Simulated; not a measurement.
# Na-23 NMR of the central transition in NaBF4

Cell: an entry of the Crystallography Open Database (COD), ions relaxed with PBE at fixed cell.

Space group Cmcm (No. 63); a = 6.8368, b = 6.2619, c = 6.7916 Å.

```csv
site,Wyckoff,site symmetry,x,y,z
Na,4c,m2m,0.5000,0.1523,0.2500
B,4c,m2m,0.5000,0.6559,0.2500
F5,8f,m..,0.5000,0.7892,0.0821
F9,8g,..m,0.1675,0.0248,0.2500
```

One atom of each set is listed; the run and its k-mesh use a cell of 12 atoms with edges of 4.64, 4.64, 6.79 Å.

All values are calculated (DFT, PBE, plane waves and PAW (field gradients read without the response of the frozen cores, which leaves them typically 4 to 6 % off), scalar-relativistic, 420 eV cutoff, Γ-centred 5×5×3 k-points, Fermi–Dirac smearing 0.02 eV), not measured.

Na-23 has I = 3/2 and Q = 104.0 mb (Pyykkö 2018); at 21.1 T its Larmor frequency is ν₀ = 237.8 MHz. Only the quadrupole interaction is simulated: positions count from each site's isotropic chemical shift, and J coupling is left out, as are shift anisotropy and dipolar coupling, which fast spinning averages.

Question: Simulate the second-order pattern (fast magic-angle spinning, Gaussian broadening 0.01 kHz) of site Na (8 F at 2.29–2.60 Å).

Answer: The calculation gives C_Q = -1.29 MHz and η = 0.31, so ν_Q = 0.647 MHz and the centre of gravity lies at -0.765 ppm (-0.182 kHz).

(offset (kHz), height): (-0.4657, 0), (-0.4458, 4), (-0.4258, 8), (-0.4058, 8), (-0.3859, 9), (-0.3659, 9), (-0.3459, 9), (-0.3260, 18), (-0.3060, 39), (-0.2860, 46), (-0.2661, 67), (-0.2461, 92), (-0.2261, 67), (-0.2062, 61), (-0.1862, 60), (-0.1662, 61), (-0.1463, 65), (-0.1263, 78), (-0.1063, 100), (-0.0864, 72), (-0.0664, 59), (-0.0464, 52), (-0.0264, 17), (-0.0065, 0)

The run behind this (12 atoms in its input) took 15 s of wall time on one thread of Intel Xeon Platinum 8488C (Sapphire Rapids), with a peak memory of 0.49 GiB. Command: `dft run input.yaml --threads 1 --pin off --max-ram 3072MiB --backend cpu --events-out ev --progress --plain --runs-dir out`. The host was shared, and the program was a development build.
